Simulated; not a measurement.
# TiO2 (I4_1/amd): Ge in place of Ti, part 2 of 2

What happens around Ge in place of Ti in TiO2 (I4_1/amd)? The defect sits in a supercell of 30 host atoms, whose cell is held.

DFT PBEsol, scalar-relativistic, plane waves, PAW. Earlier steps stand in the parts before.

**3. The output, continued: Ge_Ti, charge +0, atoms relaxed at the host's cell**

Output, continued:

```text
SCF iter   3: F=—  HF=-37773.831695 eV  |F-HF|=—  |Δ(HF+E_count)|=   2.56e-5  Δρ=2.64e-4  dr2=2.06e-4  ethr=1.67e-7  ⟨swp⟩=2.0  Hψ=600  notcnv=0  defer=73
SCF iter   4: F=—  HF=-37773.831657 eV  |F-HF|=—  |Δ(HF+E_count)|=   3.73e-5  Δρ=5.01e-5  dr2=7.23e-6  ethr=8.50e-8  ⟨swp⟩=2.0  Hψ=585  notcnv=0  defer=73
SCF iter   5: F=—  HF=-37773.831659 eV  |F-HF|=—  |Δ(HF+E_count)|=   1.35e-6  Δρ=3.66e-5  dr2=4.65e-6  ethr=2.99e-9  ⟨swp⟩=2.0  Hψ=620  notcnv=0  defer=73
SCF iter   6: F=-37773.831658 eV  HF=-37773.831658 eV  |F-HF|=5.88e-8  |Δ(HF+E_count)|=   2.99e-7  Δρ=1.02e-5  dr2=3.82e-7  ethr=4.90e-10  ⟨swp⟩=12.0  Hψ=3455  notcnv=0
SCF 7 converged in 6 iterations: F = -37773.831658 eV  dr2 = 3.82e-7
relax step   7: F+E_penalty+E_count = -37773.83165837 eV  Δ(F+E_penalty+E_count) = -2.460e-4 eV  max|allowed force component| = 2.067e-2 eV/Å  Δτ_max = 0.0116 Å  (6 SCF iters, dr2 threshold 1.19e-6 eV, accepted)
iter 1 solved again at ethr=1.57e-10 eV; its pass at ethr=3.10e-3 eV (dr2=3.80e-7 eV) is discarded
SCF iter   1: F=—  HF=-37773.831660 eV  |F-HF|=—  |Δ(HF+E_count)|=         —  Δρ=1.02e-5  dr2=3.81e-7  ethr=1.57e-10  ⟨swp⟩=1.0  Hψ=1068  notcnv=0
preconditioner: auto → Resta (q_TF=auto, 2.579 Å⁻¹)  ε∞=6.8  [insulator: Δε(μ)=2.433 eV  Ē_g=10.912 eV  σ=0.020 eV  W_gap=1.00  n_scr=86 (ndim 8)  ℏωp=26.3 eV  f_vac=0.100  D(μ)=0.00/eV (n_scr^D=0)  ε∞_Penn≈6.8]
SCF iter   2: F=—  HF=-37773.831658 eV  |F-HF|=—  |Δ(HF+E_count)|=   1.33e-6  Δρ=5.97e-6  dr2=1.69e-7  ethr=1.57e-10  ⟨swp⟩=2.0  Hψ=557  notcnv=0
SCF iter   3: F=-37773.831658 eV  HF=-37773.831658 eV  |F-HF|=4.44e-8  |Δ(HF+E_count)|=   5.66e-8  Δρ=3.94e-6  dr2=8.28e-8  ethr=4.13e-11  ⟨swp⟩=7.0  Hψ=2367  notcnv=0
SCF 8 converged in 3 iterations: F = -37773.831658 eV  dr2 = 8.28e-8
relax step   8: F+E_penalty+E_count = -37773.83165850 eV  Δ(F+E_penalty+E_count) = -1.255e-7 eV  max|allowed force component| = 2.067e-2 eV/Å  Δτ_max = 0.0000 Å  (3 SCF iters, accepted)
SCF converged after 3 iterations
Free energy (F): -37773.831658 eV
Harris-Foulkes:  -37773.831658 eV  (|F-HF|=4.44e-8)
Internal energy: -37773.831658 eV  (E = F + TS)
E sigma→0 (E₀):  -37773.831658 eV
Fermi energy:    8.317970 eV
--- Per-component energies (eV) ---
  E_band       = -2218.571466
  E_kinetic    = 6063.766913
  E_local      = -19281.559846  (includes V_loc(G=0)·N_el)
  E_nonlocal   = 1425.837776
  E_hartree    = 7573.896261
  E_xc         = -2410.130553
  E_vxc        = -3038.927067  (∫ρ·V_xc dr)
  E_paw        = -14211.948727  (= ΣΔE_a)
  E_vpaw       = -2535.530527  (= ΣTr[D̂ρ^β])
  E_aug_tail   = 0.049849  (compensation charges beyond the density's cutoff)
  E_ewald      = -16936.621485
  E_core_change = 2.878153  (= ΣΔE_core)
  E_smearing   = -0.000000  (= −TS)
  E_closure    = 0.000000  (closes the sum)
  Σ components = -37773.831658   (vs F -37773.831658, Δ=0.00e0)
--- Forces (eV/Å), atoms counted from 1 ---
  atom   1  Ge     0.00000000    -0.00000000     0.00000000
  atom   2  Ti     0.00416821    -0.00434564     0.00377911
  atom   3  Ti    -0.00416821     0.00434564     0.00377911
  atom   4  Ti    -0.00434564    -0.00416821    -0.00377911
  atom   5  Ti     0.00434564     0.00416821    -0.00377911
  atom   6  Ti     0.01562105     0.00148103     0.00933880
  atom   7  Ti    -0.00148103     0.01562105    -0.00933880
  atom   8  Ti    -0.01562105    -0.00148103     0.00933880
  atom   9  Ti    -0.00000000     0.00000000     0.00000000
  atom  10  Ti     0.00148103    -0.01562105    -0.00933880
  atom  11  O     -0.00764269     0.00687956     0.00228227
  atom  12  O      0.00291648     0.01053898    -0.00519496
  atom  13  O      0.00764269    -0.00687956     0.00228227
  atom  14  O      0.00000000     0.00000000     0.01725891
  atom  15  O     -0.00291648    -0.01053898    -0.00519496
  atom  16  O     -0.01078165    -0.00121727    -0.01187365
  atom  17  O      0.01078165     0.00121727    -0.01187365
  atom  18  O      0.01424187     0.00879498     0.00367782
  atom  19  O     -0.01424187    -0.00879498     0.00367782
  atom  20  O      0.00000000     0.00000000     0.02066879
  atom  21  O      0.01053898    -0.00291648     0.00519496
  atom  22  O     -0.00687956    -0.00764269    -0.00228227
  atom  23  O     -0.01053898     0.00291648     0.00519496
  atom  24  O     -0.00000000    -0.00000000    -0.01725891
  atom  25  O      0.00687956     0.00764269    -0.00228227
  atom  26  O     -0.00000000    -0.00000000    -0.02066879
  atom  27  O      0.00121727    -0.01078165     0.01187365
  atom  28  O     -0.00121727     0.01078165     0.01187365
  atom  29  O      0.00879498    -0.01424187    -0.00367782
  atom  30  O     -0.00879498     0.01424187    -0.00367782
  max |Σ_I F_I| component: 4.77e-18 eV/Å
--- Band table (eV) ---
  k-point 0: bands = ["-48.8551", "-48.8446", "-48.8443", "-48.8343", "-48.8294", "-48.8169", "-48.8118", "-48.8090", "-48.8085", "-25.4424", "-25.4390", "-25.4300", "-25.4235", "-25.3965", "-25.3416", "-25.3205", "-25.3071", "-25.3010", "-25.2774", "-25.2539", "-25.2427", "-25.2415", "-25.2304", "-25.2095", "-25.1822", "-25.1701", "-25.1646", "-25.1611", "-25.1364", "-25.1320", "-25.1219", "-25.0984", "-25.0961", "-25.0954", "-25.0917", "-25.0833", "-16.2372", "-16.2330", "-16.0424", "-16.0424", "-16.0212", "-10.8205", "-10.0082", "-9.9745", "-9.9263", "-9.4813", "-9.3900", "-9.3057", "-9.2800", "-9.1536", "-9.1426", "-9.0907", "-9.0882", "-9.0833", "-8.9305", "-8.9057", "-8.8828", "-8.7561", "-8.7221", "-8.6206", "-8.5511", "-0.1535", "2.1723", "2.1804", "2.3394", "2.6584", "2.6701", "2.6734", "2.7349", "2.8838", "2.9387", "3.0994", "3.1512", "3.3109", "3.3248", "3.4414", "3.4521", "3.4691", "3.5178", "3.5597", "3.6507", "3.6568", "3.7323", "4.0515", "4.1117", "4.2876", "4.3616", "4.4583", "4.5667", "4.5744", "4.6399", "4.7512", "4.8703", "5.0299", "5.1255", "5.1263", "5.1341", "5.2684", "5.4695", "5.5460", "5.5658", "5.5966", "5.6190", "5.6869", "5.7581", "5.8032", "5.8693", "6.0121", "6.1553", "6.1847", "6.2713", "6.4675", "6.4721", "6.5122", "6.5373", "6.6499", "6.6974", "6.7452", "6.7476", "6.9307", "7.0018", "10.1286", "10.2382", "10.2440", "10.3206", "10.3954", "10.4553", "10.5502", "10.5955", "10.6216", "10.7136", "10.7212", "10.7531", "10.7586", "10.7949", "10.8075", "10.8468", "10.8766", "10.9231", "10.9408", "11.0115", "11.0167", "11.4134", "11.4525", "11.4818", "11.5248", "11.8846", "12.0639", "12.5761", "12.6293", "12.7908"]
  k-point 1: bands = ["-48.8583", "-48.8423", "-48.8406", "-48.8331", "-48.8286", "-48.8220", "-48.8165", "-48.8098", "-48.8027", "-25.4678", "-25.4528", "-25.4386", "-25.3771", "-25.3677", "-25.3612", "-25.3216", "-25.3056", "-25.2739", "-25.2611", "-25.2590", "-25.2472", "-25.2376", "-25.2325", "-25.2318", "-25.2052", "-25.1820", "-25.1695", "-25.1593", "-25.1413", "-25.1318", "-25.1205", "-25.1177", "-25.1031", "-25.0862", "-25.0752", "-25.0627", "-16.2372", "-16.2330", "-16.0424", "-16.0424", "-16.0212", "-10.8523", "-10.0593", "-9.9084", "-9.7284", "-9.6113", "-9.4638", "-9.3630", "-9.2686", "-9.1708", "-9.1252", "-9.0897", "-9.0442", "-8.9883", "-8.9482", "-8.9153", "-8.8679", "-8.8107", "-8.7566", "-8.6076", "-8.5368", "-0.1506", "2.1628", "2.1972", "2.4001", "2.5564", "2.6053", "2.6572", "2.7788", "2.8780", "2.9920", "3.0561", "3.1381", "3.1931", "3.2137", "3.3783", "3.4447", "3.5956", "3.6158", "3.7174", "3.7695", "3.8238", "3.9918", "4.1071", "4.1628", "4.2334", "4.2624", "4.3755", "4.4806", "4.5297", "4.5501", "4.7550", "4.7837", "4.8223", "4.9589", "5.0851", "5.1663", "5.2604", "5.2978", "5.3520", "5.5301", "5.6242", "5.6967", "5.8138", "5.8796", "5.9259", "6.0206", "6.0515", "6.1451", "6.2078", "6.2840", "6.3158", "6.3965", "6.4661", "6.5421", "6.6124", "6.6648", "6.8623", "6.9015", "6.9866", "7.1012", "10.0539", "10.1324", "10.1763", "10.2813", "10.3398", "10.4273", "10.5020", "10.5629", "10.5932", "10.6485", "10.6919", "10.7346", "10.7488", "10.8124", "10.8303", "10.9031", "10.9355", "10.9510", "11.0222", "11.0997", "11.2767", "11.4621", "11.5176", "11.6078", "11.6701", "11.7431", "11.8069", "12.5823", "12.6588", "12.7993"]
  k-point 2: bands = ["-48.8559", "-48.8442", "-48.8396", "-48.8396", "-48.8292", "-48.8150", "-48.8115", "-48.8115", "-48.8075", "-25.4472", "-25.4345", "-25.4345", "-25.4204", "-25.3793", "-25.3559", "-25.3324", "-25.3324", "-25.2705", "-25.2532", "-25.2532", "-25.2487", "-25.2402", "-25.2194", "-25.2194", "-25.2003", "-25.1857", "-25.1531", "-25.1531", "-25.1281", "-25.1281", "-25.1251", "-25.1208", "-25.0982", "-25.0872", "-25.0872", "-25.0815", "-16.2372", "-16.2330", "-16.0424", "-16.0424", "-16.0212", "-10.8655", "-10.0646", "-9.7574", "-9.7413", "-9.7413", "-9.5074", "-9.2890", "-9.2316", "-9.2316", "-9.1876", "-9.0343", "-8.9842", "-8.9842", "-8.9731", "-8.8992", "-8.8388", "-8.8388", "-8.7823", "-8.6289", "-8.5365", "-0.1539", "2.2023", "2.2023", "2.3257", "2.5664", "2.5664", "2.6255", "2.7671", "3.0480", "3.0978", "3.0978", "3.1160", "3.3810", "3.3926", "3.3926", "3.4336", "3.5026", "3.5573", "3.5573", "3.6428", "3.8386", "3.8386", "3.9456", "4.1719", "4.2005", "4.2005", "4.2840", "4.5092", "4.5954", "4.5954", "4.8324", "4.8594", "4.8913", "4.8913", "5.0187", "5.1511", "5.1511", "5.2608", "5.4162", "5.5235", "5.5235", "5.6106", "5.7318", "6.0087", "6.0087", "6.0834", "6.1386", "6.1534", "6.1534", "6.2056", "6.4517", "6.5765", "6.5787", "6.5787", "6.7485", "6.8153", "6.8153", "6.8470", "6.9504", "6.9504", "9.5346", "10.1060", "10.1956", "10.3593", "10.3593", "10.3952", "10.4813", "10.5449", "10.5449", "10.5542", "10.6509", "10.7665", "10.8331", "10.8331", "10.8420", "10.9169", "11.0119", "11.0119", "11.3223", "11.3223", "11.4433", "11.4732", "11.4732", "11.5704", "11.6108", "11.6108", "11.6221", "12.3286", "12.6277", "12.7839"]
--- Relaxed structure (8 steps of the walk, 8 accepted, 0 SCFs on fresh bases) ---
  F+E_penalty+E_count = -37773.83165850 eV   max|allowed force component| = 2.067e-2 eV/Å
  atoms:
    - { symbol: Ge, position: [0.3999999999999999, 0.5999999999999998, 0.7999999999999998] }
    - { symbol: Ti, position: [-0.007301100960930026, -0.0037650357625122217, -0.00037140592678732505] }
    - { symbol: Ti, position: [0.8073011009609297, 0.20692969503414255, 0.6035360651984175] }
    - { symbol: Ti, position: [0.596606370164275, 0.40037140592678716, 0.19307030496585725] }
    - { symbol: Ti, position: [0.2033936298357249, 0.796463934801582, 0.4037650357625121] }
    - { symbol: Ti, position: [0.6998398565311791, 0.54814835843096, 0.6470238450763925] }
    - { symbol: Ti, position: [0.2988754866454325, 0.9516914981002186, 0.8518516415690396] }
    - { symbol: Ti, position: [0.10016014346882071, 0.14718398854521333, 0.4483085018997808] }
    - { symbol: Ti, position: [0.9000000000000001, 0.35, 0.05000000000000007] }
    - { symbol: Ti, position: [0.5011245133545673, 0.7529761549236069, 0.2528160114547865] }
    - { symbol: O, position: [0.6965251436689697, 0.7591422919329993, 0.859993327284085] }
    - { symbol: O, position: [0.299107038349456, 0.15351267203460575, 0.05692743282405414] }
    - { symbol: O, position: [0.10347485633103025, 0.3634681836151155, 0.6626171482640297] }
    - { symbol: O, position: [0.9, 0.5564726825829183, 0.25647268258291817] }
    - { symbol: O, position: [0.5008929616505439, 0.9578203944745978, 0.4544056336851497] }
    - { symbol: O, position: [0.598048112497445, 0.6075333884930881, 0.40179711116201167] }
    - { symbol: O, position: [0.20195188750255477, 0.003748998664566544, 0.609485275995643] }
    - { symbol: O, position: [1.0012321892256348, 0.20866299506419406, 0.20904860884197618] }
    - { symbol: O, position: [0.7987678107743651, 0.4078164196163413, 0.8074308058385591] }
    - { symbol: O, position: [0.39999999999999997, 0.7984682322446672, -0.0015317677553326192] }
    - { symbol: O, position: [0.6965852392105516, 0.34307256717594564, 0.44217960552540175] }
    - { symbol: O, position: [0.3008510353510857, 0.73738285173597, 0.6408577080670003] }
    - { symbol: O, position: [0.10341476078944836, 0.9455943663148499, 0.2464873279653942] }
    - { symbol: O, position: [0.8999999999999999, 0.14352731741708175, 0.8435273174170814] }
    - { symbol: O, position: [0.49914896464891434, 0.5400066727159144, 0.036531816384884334] }
    - { symbol: O, position: [0.3999999999999999, 0.40153176775533234, 0.6015317677553323] }
    - { symbol: O, position: [0.9942637226689234, 0.7905147240043566, 0.7924666115069116] }
    - { symbol: O, position: [0.8057362773310767, 0.9982028888379881, 0.39625100133543345] }
    - { symbol: O, position: [0.5996143862222177, 0.19095139115802365, 0.9921835803836583] }
    - { symbol: O, position: [0.20038561377778205, 0.5925691941614404, 0.19133700493580583] }
```

Wall time 28 s (8 threads of Arm Neoverse V2, shared host); peak memory 1.1 GiB.

Step by step:

| step | energy from step 1 (eV/cell) | largest force component (eV/Å) |
| --- | --- | --- |
| 1 | 0.0000 | 1.0623 |
| 2 | -0.1125 | 0.6003 |
| 3 | -0.1692 | 0.1817 |
| 4 | -0.1815 | 0.1221 |
| 5 | -0.1892 | 0.1397 |
| 6 | -0.1916 | 0.0694 |
| 7 | -0.1918 | 0.0207 |
| 8 | -0.1918 | 0.0207 |

Step 1 is the start. Step 8 solves the same geometry again.

The largest move, 0.09 Å, is shared by several atoms, O20 among them.

Result: free energy -37773.832 eV, gap on the mesh 2.43 eV.

Density in a lattice plane of the grid's cell (edges 7.64 and 7.64 Å, at 0.004 of the third edge), which holds Ti and O.

Ten even steps from '0' (0.02 e/Å³) to '9' (9.91 e/Å³):
```
620000012210000000000036
100000147520000000000011
000000267300000000000000
000000132000000000000000
000000000000000000000000
000001110000000000000000
000035410000000000000000
000257410000000000000000
000233100000111000000000
000000000001343100001000
000000000002441000134200
000000000001110000366300
000111000000000001353100
001331000000000000110000
012420000000000000000000
001100000000000000000000
000000000000000000000000
121000000000000000000000
773000000000000000000004
972000000000000000000038
```
Columns run along the first of these edges and rows up along the second, over one cell in 24 and 20 even steps from the bottom left corner. Atoms in the plane (fractional): Ti at (0.99, 1.00), O at (0.20, 0.61), O at (0.81, 0.40).

ELF in the same plane.

Ten even steps from ' ' (0.01) to '@' (0.82):
```
****....----::==####==....::..            ::##**
==..  ......==##++##**....::..        ......==++
    ....  ..##**++##--  ....        ::====--..  
          ..++##**--              ::++##%%##--..
        ..::--::..                --**%%%%**--  
    ..++%%@@@@%%**::              ::++**++--..  
  ..**@@@@##%%@@%%--      ..::..    ......      
  --%%@@**==%%@@**..  ::++####**::        ....  
  --%%@@@@@@@@##::  ::##@@@@@@%%==..  --++**++::
  ..==##%%##==..  ..**@@@@%%@@%%--..==%%@@@@%%==
  ............    --%%@@%%%%@@**..==@@@@%%@@@@--
......::==++==..  ==%%@@@@@@##::::%%@@==++@@##..
..::==%%@@@@##--  ::**%%%%**::..++@@@@%%@@@@--..
..++@@@@@@@@%%--    ::----..  ..**%%@@@@%%==    
==%%@@%%@@@@**..                ::++**++::    ..
==##@@@@@@**::                              ....
..::====--..            ....            ......  
==++==..  ..----::      ....            ....  ::
++**##::..++**++::      ..                  ==##
  ==**..--++++::....                      ..##--
```
Columns run along the first of these edges and rows up along the second, over one cell in 24 and 20 even steps from the bottom left corner. Atoms in the plane (fractional): Ti at (0.99, 1.00), O at (0.20, 0.61), O at (0.81, 0.40).

Both are smooth fields of the valence electrons: close to the nuclei they are not physical.

Maxima of ELF outside the ion cores: 0.85 in the shell around O, 0.6 Å from O; 0.84 beside O, off the lines to its neighbours, 0.6 Å from O.

**4. How the shell moved**

| state | neighbours of the first change (round the atom where it ends) | largest move from the ideal sites (Å) | cell moment (μB) | gap on the mesh (eV) |
| --- | --- | --- | --- | --- |
| ideal sites | 4 O at 1.93, 2 O at 1.98 Å |  | 0.00 |  |
| charge 0 | 6 O at 1.90 Å | 0.09 | 0.00 | 2.43 |

**5. Summary of results**

This closing draws on all 2 parts.

| quantity | value |
| --- | --- |
| formation energy, neutral | 4.42 eV |
| largest move, neutral | 0.09 Å |

What this shows: With atoms taken from and given to the elements' standard states, the neutral defect costs 4.42 eV; that is one limit of the chemical potentials, and it holds no correction for gases. In the neutral cell the 6 nearest neighbours move in by 0.05 Å on average. A cell of 30 atoms is small: the defect feels its images, and no test of size was made.
